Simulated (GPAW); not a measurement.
# CsH (Fm-3m) in GPAW: notebook

The runs below take CsH through relaxation of cell and atoms, with PBEsol, PBEsol+D3, PBEsol+D3(BJ).

Program: GPAW 26.7.0. These are calculated values, not measurements. Logs are shortened: lines on timing, memory, paths and dates and some standing lists are left out, and cuts for length are marked. The log counts tension as positive stress, the text compression.

## (1) Starting point

Symmetry: Fm-3m, No. 225, cubic system. The conventional cell has a = 6.376 Å, b = 6.376 Å, c = 6.376 Å, α = 90.00°, β = 90.00°, γ = 90.00°. Cs (site symmetry m-3m) is surrounded by 6 H at 3.19 Å. H (site symmetry m-3m) has 6 Cs at 3.19 Å as nearest neighbours.

## (2) Relaxation of cell and atoms, PBEsol

The input, run.py:

```python
from ase import Atoms
from ase.filters import FrechetCellFilter
from ase.io import write
from ase.optimize import BFGS
from gpaw import GPAW, PW, setup_paths

setup_paths.insert(0, '.')

atoms = Atoms(['Cs', 'H'],
              cell=[[0.0, 3.188, 3.188],
                    [3.188, 0.0, 3.188],
                    [3.188, 3.188, 0.0]],
              scaled_positions=[[0.0, 0.0, 0.0],
                                [0.5, 0.5, 0.5]],
              pbc=True)

calc = GPAW(mode=PW(600),
            xc='PBEsol',
            kpts={'size': (7, 7, 7), 'gamma': True},
            occupations={'name': 'fermi-dirac', 'width': 0.05},
            nbands=13,
            convergence={'density': 1e-05, 'forces': 0.0001},
            maxiter=150,
            txt='gpaw.txt')
atoms.calc = calc
opt = BFGS(FrechetCellFilter(atoms), trajectory='relax.traj', logfile='-')
done = opt.run(fmax=0.02, steps=60)
calc.write('gs.gpw')
write('result.traj', atoms)
print('Converged:', done)
print('Cell:', atoms.cell.cellpar().round(4))
print('Volume:', round(atoms.get_volume(), 4))
print(atoms.get_scaled_positions().round(5))
```

Potentials or basis: PAW data sets generated in the run's folder for this functional, pw.

Started as:

```bash
$ gpaw-setup -f PBEsol Cs H
$ OMP_NUM_THREADS=1 python run.py
```

gpaw.txt:

```text
__  _  _
 | _ |_)|_||  |
 |__||  | ||/\| - 26.7.0

Input parameters:
  mode=PW(ecut=600.0),
  convergence={'density': 1e-05, 'forces': 0.0001},
  kpts=MonkhorstPack(size=(7, 7, 7), gamma=True),
  maxiter=150,
  nbands=13,
  occupations=Occupations(name='fermi-dirac', width=0.05),
  xc=XC(name='PBEsol')

Diagonalizing LCAO Hamiltonian
Converting LCAO to pw mode

                 H

       Cs

Atoms  # Å, Bohr magnetons
|   | symbol |        x |        y |        z |    initial magnetic moments |
|---|--------|----------|----------|----------|-----------------------------|
| 0 |     Cs | 0.000000 | 0.000000 | 0.000000 | ( 0.0000,  0.0000,  0.0000) |
| 1 |      H | 3.188000 | 3.188000 | 3.188000 | ( 0.0000,  0.0000,  0.0000) |

Unit cell  # Å
| periodic |        x |        y |        z |  lengths |    angles |
|----------|----------|----------|----------|----------|-----------|
|      yes | 0.000000 | 3.188000 | 3.188000 | 4.508513 | 60.000000 |
|      yes | 3.188000 | 0.000000 | 3.188000 | 4.508513 | 60.000000 |
|      yes | 3.188000 | 3.188000 | 0.000000 | 4.508513 | 60.000000 |

Number of symmetries: 48
Symmetry operations  # r_c * U_cc + t_c -> r_c
|    | kind |            matrix            |
|----|------|------------------------------|
|  0 |  σ   |  1, 0, 0,  1, 0,-1,  1,-1, 0 |
|  1 |  C2  |  1, 0, 0,  1,-1, 0,  1, 0,-1 |
|  2 |  E   |  1, 0, 0,  0, 1, 0,  0, 0, 1 |
|  3 |  σ   |  1, 0, 0,  0, 0, 1,  0, 1, 0 |
|  4 |  C4  |  1, 0,-1,  1, 0, 0,  1,-1, 0 |
|  5 |  S6  |  1, 0,-1,  1,-1, 0,  1, 0, 0 |
|  6 |  σ   |  1, 0,-1,  0, 1,-1,  0, 0,-1 |
|  7 |  C3  |  1, 0,-1,  0, 0,-1,  0, 1,-1 |
|  8 |  S6  |  1,-1, 0,  1, 0, 0,  1, 0,-1 |
|  9 |  C4  |  1,-1, 0,  1, 0,-1,  1, 0, 0 |
| 10 |  C3  |  1,-1, 0,  0,-1, 1,  0,-1, 0 |
| 11 |  σ   |  1,-1, 0,  0,-1, 0,  0,-1, 1 |
| 12 |  σ   |  0, 1, 0,  1, 0, 0,  0, 0, 1 |
| 13 |  C4  |  0, 1, 0,  0, 1,-1, -1, 1, 0 |
| 14 |  C3  |  0, 1, 0,  0, 0, 1,  1, 0, 0 |
| 15 |  S6  |  0, 1, 0, -1, 1, 0,  0, 1,-1 |
| 16 |  C2  |  0, 1,-1,  1, 0,-1,  0, 0,-1 |
| 17 |  σ   |  0, 1,-1,  0, 1, 0, -1, 1, 0 |
| 18 |  S4  |  0, 1,-1,  0, 0,-1,  1, 0,-1 |
| 19 |  C4  |  0, 1,-1, -1, 1, 0,  0, 1, 0 |
| 20 |  C3  |  0, 0, 1,  1, 0, 0,  0, 1, 0 |
| 21 |  σ   |  0, 0, 1,  0, 1, 0,  1, 0, 0 |
[... 190 lines left out ...]
Eigenvalues  # (at kpt = [0.000, 0.000, 0.000])
| band index |      eig [eV] | occ [0-2] |
|------------|---------------|-----------|
|          0 |       -18.675 |     2.000 |
|          1 |        -5.140 |     2.000 |
|          2 |        -5.140 |     2.000 |
|          3 |        -5.140 |     2.000 |
|          4 |         0.981 |     2.000 |
|          5 |         7.894 |     0.000 |
|          6 |         7.894 |     0.000 |
|          7 |         7.894 |     0.000 |
|          8 |         8.571 |     0.000 |
|          9 |         9.667 |     0.000 |
|         10 |         9.667 |     0.000 |
|         11 |        11.475 |     0.000 |
|         12 |        12.408 |     0.000 |

Gap: 2.403 eV
Transition (v -> c):
  (s=0, k=19, n=4, [0.43, 0.43, 0.43]) -> (s=0, k=19, n=5, [0.43, 0.43, 0.43])
No difference between direct/indirect transitions

Stress tensor  # eV/Ang^3
|        x |         y |         z |
|----------|-----------|-----------|
| 0.003155 |  0.000000 |  0.000000 |
| 0.000000 |  0.003155 | -0.000000 |
| 0.000000 | -0.000000 |  0.003155 |

Forces  # eV/Ang
|        x |       y |        z |
|----------|---------|----------|
|  0.00000 | 0.00000 | -0.00000 |  # Cs   0
| -0.00000 | 0.00000 | -0.00000 |  # H    1

Interpolating wave functions to new cell

                 H

       Cs

Atoms  # Å, Bohr magnetons
|   | symbol |        x |         y |         z |    initial magnetic moments |
|---|--------|----------|-----------|-----------|-----------------------------|
| 0 |     Cs | 0.000000 | -0.000000 | -0.000000 | ( 0.0000,  0.0000,  0.0000) |
| 1 |      H | 3.185673 |  3.185673 |  3.185673 | ( 0.0000,  0.0000,  0.0000) |

Unit cell  # Å
| periodic |         x |        y |        z |  lengths |    angles |
|----------|-----------|----------|----------|----------|-----------|
|      yes | -0.000000 | 3.185673 | 3.185673 | 4.505222 | 60.000000 |
|      yes |  3.185673 | 0.000000 | 3.185673 | 4.505222 | 60.000000 |
|      yes |  3.185673 | 3.185673 | 0.000000 | 4.505222 | 60.000000 |

Number of symmetries: 48
Symmetry operations  # r_c * U_cc + t_c -> r_c
|    | kind |            matrix            |
|----|------|------------------------------|
|  0 |  σ   |  1, 0, 0,  1, 0,-1,  1,-1, 0 |
|  1 |  C2  |  1, 0, 0,  1,-1, 0,  1, 0,-1 |
|  2 |  E   |  1, 0, 0,  0, 1, 0,  0, 0, 1 |
|  3 |  σ   |  1, 0, 0,  0, 0, 1,  0, 1, 0 |
|  4 |  C4  |  1, 0,-1,  1, 0, 0,  1,-1, 0 |
|  5 |  S6  |  1, 0,-1,  1,-1, 0,  1, 0, 0 |
|  6 |  σ   |  1, 0,-1,  0, 1,-1,  0, 0,-1 |
|  7 |  C3  |  1, 0,-1,  0, 0,-1,  0, 1,-1 |
|  8 |  S6  |  1,-1, 0,  1, 0, 0,  1, 0,-1 |
|  9 |  C4  |  1,-1, 0,  1, 0,-1,  1, 0, 0 |
| 10 |  C3  |  1,-1, 0,  0,-1, 1,  0,-1, 0 |
| 11 |  σ   |  1,-1, 0,  0,-1, 0,  0,-1, 1 |
| 12 |  σ   |  0, 1, 0,  1, 0, 0,  0, 0, 1 |
| 13 |  C4  |  0, 1, 0,  0, 1,-1, -1, 1, 0 |
| 14 |  C3  |  0, 1, 0,  0, 0, 1,  1, 0, 0 |
| 15 |  S6  |  0, 1, 0, -1, 1, 0,  0, 1,-1 |
| 16 |  C2  |  0, 1,-1,  1, 0,-1,  0, 0,-1 |
| 17 |  σ   |  0, 1,-1,  0, 1, 0, -1, 1, 0 |
| 18 |  S4  |  0, 1,-1,  0, 0,-1,  1, 0,-1 |
| 19 |  C4  |  0, 1,-1, -1, 1, 0,  0, 1, 0 |
| 20 |  C3  |  0, 0, 1,  1, 0, 0,  0, 1, 0 |
| 21 |  σ   |  0, 0, 1,  0, 1, 0,  1, 0, 0 |
[... 187 lines left out ...]
Eigenvalues  # (at kpt = [0.000, 0.000, 0.000])
| band index |      eig [eV] | occ [0-2] |
|------------|---------------|-----------|
|          0 |       -18.659 |     2.000 |
|          1 |        -5.123 |     2.000 |
|          2 |        -5.123 |     2.000 |
|          3 |        -5.123 |     2.000 |
|          4 |         0.992 |     2.000 |
|          5 |         7.910 |     0.000 |
|          6 |         7.910 |     0.000 |
|          7 |         7.910 |     0.000 |
|          8 |         8.595 |     0.000 |
|          9 |         9.687 |     0.000 |
|         10 |         9.687 |     0.000 |
|         11 |        11.493 |     0.000 |
|         12 |        12.429 |     0.000 |

Gap: 2.401 eV
Transition (v -> c):
  (s=0, k=19, n=4, [0.43, 0.43, 0.43]) -> (s=0, k=19, n=5, [0.43, 0.43, 0.43])
No difference between direct/indirect transitions

Stress tensor  # eV/Ang^3
|        x |        y |        z |
|----------|----------|----------|
| 0.003042 | 0.000000 | 0.000000 |
| 0.000000 | 0.003042 | 0.000000 |
| 0.000000 | 0.000000 | 0.003042 |

Forces  # eV/Ang
|       x |        y |       z |
|---------|----------|---------|
| 0.00000 | -0.00000 | 0.00000 |  # Cs   0
| 0.00000 | -0.00000 | 0.00000 |  # H    1

Interpolating wave functions to new cell

                 H

       Cs

Atoms  # Å, Bohr magnetons
|   | symbol |        x |         y |         z |    initial magnetic moments |
|---|--------|----------|-----------|-----------|-----------------------------|
| 0 |     Cs | 0.000000 | -0.000000 | -0.000000 | ( 0.0000,  0.0000,  0.0000) |
| 1 |      H | 3.127246 |  3.127246 |  3.127246 | ( 0.0000,  0.0000,  0.0000) |

Unit cell  # Å
| periodic |         x |         y |         z |  lengths |    angles |
|----------|-----------|-----------|-----------|----------|-----------|
|      yes | -0.000000 |  3.127246 |  3.127246 | 4.422594 | 60.000000 |
|      yes |  3.127246 | -0.000000 |  3.127246 | 4.422594 | 60.000000 |
|      yes |  3.127246 |  3.127246 | -0.000000 | 4.422594 | 60.000000 |

Number of symmetries: 48
Symmetry operations  # r_c * U_cc + t_c -> r_c
|    | kind |            matrix            |
|----|------|------------------------------|
|  0 |  σ   |  1, 0, 0,  1, 0,-1,  1,-1, 0 |
|  1 |  C2  |  1, 0, 0,  1,-1, 0,  1, 0,-1 |
|  2 |  E   |  1, 0, 0,  0, 1, 0,  0, 0, 1 |
|  3 |  σ   |  1, 0, 0,  0, 0, 1,  0, 1, 0 |
|  4 |  C4  |  1, 0,-1,  1, 0, 0,  1,-1, 0 |
|  5 |  S6  |  1, 0,-1,  1,-1, 0,  1, 0, 0 |
|  6 |  σ   |  1, 0,-1,  0, 1,-1,  0, 0,-1 |
|  7 |  C3  |  1, 0,-1,  0, 0,-1,  0, 1,-1 |
|  8 |  S6  |  1,-1, 0,  1, 0, 0,  1, 0,-1 |
|  9 |  C4  |  1,-1, 0,  1, 0,-1,  1, 0, 0 |
| 10 |  C3  |  1,-1, 0,  0,-1, 1,  0,-1, 0 |
| 11 |  σ   |  1,-1, 0,  0,-1, 0,  0,-1, 1 |
| 12 |  σ   |  0, 1, 0,  1, 0, 0,  0, 0, 1 |
| 13 |  C4  |  0, 1, 0,  0, 1,-1, -1, 1, 0 |
| 14 |  C3  |  0, 1, 0,  0, 0, 1,  1, 0, 0 |
| 15 |  S6  |  0, 1, 0, -1, 1, 0,  0, 1,-1 |
| 16 |  C2  |  0, 1,-1,  1, 0,-1,  0, 0,-1 |
| 17 |  σ   |  0, 1,-1,  0, 1, 0, -1, 1, 0 |
| 18 |  S4  |  0, 1,-1,  0, 0,-1,  1, 0,-1 |
| 19 |  C4  |  0, 1,-1, -1, 1, 0,  0, 1, 0 |
| 20 |  C3  |  0, 0, 1,  1, 0, 0,  0, 1, 0 |
| 21 |  σ   |  0, 0, 1,  0, 1, 0,  1, 0, 0 |
[... 189 lines left out ...]
Eigenvalues  # (at kpt = [0.000, 0.000, 0.000])
| band index |      eig [eV] | occ [0-2] |
|------------|---------------|-----------|
|          0 |       -18.262 |     2.000 |
|          1 |        -4.664 |     2.000 |
|          2 |        -4.664 |     2.000 |
|          3 |        -4.664 |     2.000 |
|          4 |         1.295 |     2.000 |
|          5 |         8.323 |     0.000 |
|          6 |         8.323 |     0.000 |
|          7 |         8.323 |     0.000 |
|          8 |         9.214 |     0.000 |
|          9 |        10.208 |     0.000 |
|         10 |        10.208 |     0.000 |
|         11 |        11.956 |     0.000 |
|         12 |        12.989 |     0.000 |

Gap: 2.336 eV
Transition (v -> c):
  (s=0, k=19, n=4, [0.43, 0.43, 0.43]) -> (s=0, k=19, n=5, [0.43, 0.43, 0.43])
No difference between direct/indirect transitions

Stress tensor  # eV/Ang^3
|         x |         y |         z |
|-----------|-----------|-----------|
| -0.000178 |  0.000000 | -0.000000 |
|  0.000000 | -0.000178 | -0.000000 |
| -0.000000 | -0.000000 | -0.000178 |

Forces  # eV/Ang
|       x |       y |        z |
|---------|---------|----------|
| 0.00000 | 0.00000 | -0.00000 |  # Cs   0
| 0.00000 | 0.00000 | -0.00000 |  # H    1

# Writing to gs.gpw (mode='')
```

It took 35 s on 1 thread of Arm Neoverse V1, shared host; peak memory 0.17 GiB.

What came out:

```yaml
Free_energy: -4.6715 eV
Relaxed_volume: 30.58 Å³/atom
Relaxed_cell: a = 4.423 Å, b = 4.423 Å, c = 4.423 Å, α = 60.00°, β = 60.00°, γ = 60.00°
Space_group_after_relaxing_to_0.05_Å: Fm-3m (No. 225)
Energy_gained_by_relaxing: 2.5 meV/atom
Ionic_steps: 3
Pressure_after_relaxing: 0.0 GPa
Band_gap_on_the_k_mesh: 2.34 eV, direct
```

The path:
```tsv
step	energy change (eV)	largest force (eV/Å)	pressure (GPa)	volume (Å³)
1	0.0000	0.0000	-0.51	64.80
2	-0.0004	0.0000	-0.49	64.66
3	-0.0051	0.0000	0.03	61.17
```

Final structure:
```
Cs H
1.0
     0.00000    3.12725    3.12725
     3.12725    0.00000    3.12725
     3.12725    3.12725    0.00000
Cs H
1 1
Direct
  0.00000 0.00000 0.00000
  0.50000 0.50000 0.50000
```

Levels at points of the mesh, in eV from the valence-band top:
```
           k point  band 3  band 4  band 5  band 6  band 7  band 8
(0.00, 0.00, 0.00)   -7.75   -7.75   -1.79    5.24    5.24    5.24
```

Caveat: the real-space grid changes only in steps as the cell moves; spin-orbit coupling is left out, which moves the levels of the heavy elements; an odd mesh through Γ misses points on the zone boundary, where band edges often lie.

## (3) Relaxation of cell and atoms, PBEsol+D3

run.py, as its differences from that of step 2:

```diff
@@ -1,2 +1,3 @@
 from ase import Atoms
+from ase.calculators.mixing import SumCalculator
 from ase.filters import FrechetCellFilter
@@ -4,2 +5,3 @@
 from ase.optimize import BFGS
+from dftd3.ase import DFTD3
 from gpaw import GPAW, PW, setup_paths
@@ -24,3 +26,3 @@
             txt='gpaw.txt')
-atoms.calc = calc
+atoms.calc = SumCalculator([calc, DFTD3(method='pbesol', damping='d3zero')])
 opt = BFGS(FrechetCellFilter(atoms), trajectory='relax.traj', logfile='-')
```

Potentials or basis: PAW data sets generated in the run's folder for this functional, pw.

Started as:

```bash
$ gpaw-setup -f PBEsol Cs H
$ OMP_NUM_THREADS=1 python run.py
```

It took 35 s on 1 thread of Arm Neoverse V1, shared host; peak memory 0.18 GiB.

The run converged. Its results:

```yaml
Free_energy: -4.8124 eV
Relaxed_volume: 29.32 Å³/atom
Relaxed_cell: a = 4.361 Å, b = 4.361 Å, c = 4.361 Å, α = 60.00°, β = 60.00°, γ = 60.00°
Space_group_after_relaxing_to_0.05_Å: Fm-3m (No. 225)
Energy_gained_by_relaxing: 6.7 meV/atom
Ionic_steps: 3
Pressure_after_relaxing: 0.1 GPa
Band_gap_on_the_k_mesh: 2.28 eV, direct
Dispersion_energy_per_atom: -0.073 eV
```

Step by step:
```
step  energy change (eV)  largest force (eV/Å)  pressure (GPa)  volume (Å³)
   1              0.0000                0.0000           -0.77        64.80
   2             -0.0010                0.0000           -0.75        64.59
   3             -0.0134                0.0000            0.09        58.64
```

Final structure:
```
Cs H
1.0
     0.00000    3.08350    3.08350
     3.08350    0.00000    3.08350
     3.08350    3.08350    0.00000
Cs H
1 1
Cartesian
  0.0000 0.0000 0.0000
  3.0835 3.0835 3.0835
```

Levels at points of the mesh, in eV from the valence-band top:
```csv
k point,band 1,band 2,band 3,band 4,band 5,band 6,band 7,band 8,band 9
"(0.00, 0.00, 0.00)",-21.38,-7.73,-7.73,-7.73,-1.88,5.22,5.22,5.22,6.28
```

Caveat: the real-space grid changes only in steps as the cell moves; spin-orbit coupling is left out, which moves the levels of the heavy elements; an odd mesh through Γ misses points on the zone boundary, where band edges often lie.

## (4) Relaxation of cell and atoms, PBEsol+D3(BJ)

run.py, as its differences from that of step 3:

```diff
@@ -26,3 +26,3 @@
             txt='gpaw.txt')
-atoms.calc = SumCalculator([calc, DFTD3(method='pbesol', damping='d3zero')])
+atoms.calc = SumCalculator([calc, DFTD3(method='pbesol', damping='d3bj')])
 opt = BFGS(FrechetCellFilter(atoms), trajectory='relax.traj', logfile='-')
```

Started as:

```bash
$ gpaw-setup -f PBEsol Cs H
$ OMP_NUM_THREADS=1 python run.py
```

Wall time 45 s (1 thread of Arm Neoverse V1, shared host); peak memory 0.2 GiB.

It converged, with:

| Item | Value |
| --- | --- |
| Free energy | -4.9488 eV |
| Relaxed volume | 28.59 Å³/atom |
| Relaxed cell | a = 4.324 Å, b = 4.324 Å, c = 4.324 Å, α = 60.00°, β = 60.00°, γ = 60.00° |
| Space group after relaxing (to 0.05 Å) | Fm-3m (No. 225) |
| Energy gained by relaxing | 14.7 meV/atom |
| Ionic steps | 4 |
| Pressure after relaxing | 0.0 GPa |
| Band gap on the k mesh | 2.24 eV, direct |
| Dispersion energy per atom | -0.144 eV |

The path:
```tsv
step	energy change (eV)	largest force (eV/Å)	pressure (GPa)	volume (Å³)
1	0.0000	0.0000	-1.15	64.80
2	-0.0022	0.0000	-1.12	64.48
3	-0.0287	0.0000	0.19	56.18
4	-0.0294	0.0000	-0.02	57.18
```

Final structure:
```xyz
2
Lattice="0.0000 3.0577 3.0577 3.0577 0.0000 3.0577 3.0577 3.0577 0.0000" Properties=species:S:1:pos:R:3 pbc="T T T"
Cs    0.0000    0.0000    0.0000
H     3.0577    3.0577    3.0577
```

Levels at points of the mesh, in eV from the valence-band top:
| k point | band 2 | band 3 | band 4 | band 5 | band 6 | band 7 | band 8 | band 9 |
| --- | --- | --- | --- | --- | --- | --- | --- | --- |
| (0.00, 0.00, 0.00) | -7.71 | -7.71 | -7.71 | -1.94 | 5.21 | 5.21 | 5.21 | 6.37 |

Caveat: the real-space grid changes only in steps as the cell moves; spin-orbit coupling is left out, which moves the levels of the heavy elements; an odd mesh through Γ misses points on the zone boundary, where band edges often lie.

## (5) Summary

| level | gap on the mesh (eV) | pressure (GPa) | relaxed volume (Å³/atom) |
| --- | --- | --- | --- |
| PBEsol | 2.34 | 0.0 | 30.58 |
| PBEsol+D3 | 2.28 | 0.1 | 29.32 |
| PBEsol+D3(BJ) | 2.24 | 0.0 | 28.59 |

Alike in all rows: task relaxation of cell and atoms; potentials or basis PAW data sets generated in the run's folder for this functional, pw; no spin polarisation; cell relaxed; k mesh 7 × 7 × 7; cutoff (eV) 600; smearing fermi-dirac 0.05 eV.

Caveats: the real-space grid changes only in steps as the cell moves; spin-orbit coupling is left out, which moves the levels of the heavy elements; an odd mesh through Γ misses points on the zone boundary, where band edges often lie.

Absolute energies hang on the potentials; compare differences alone.
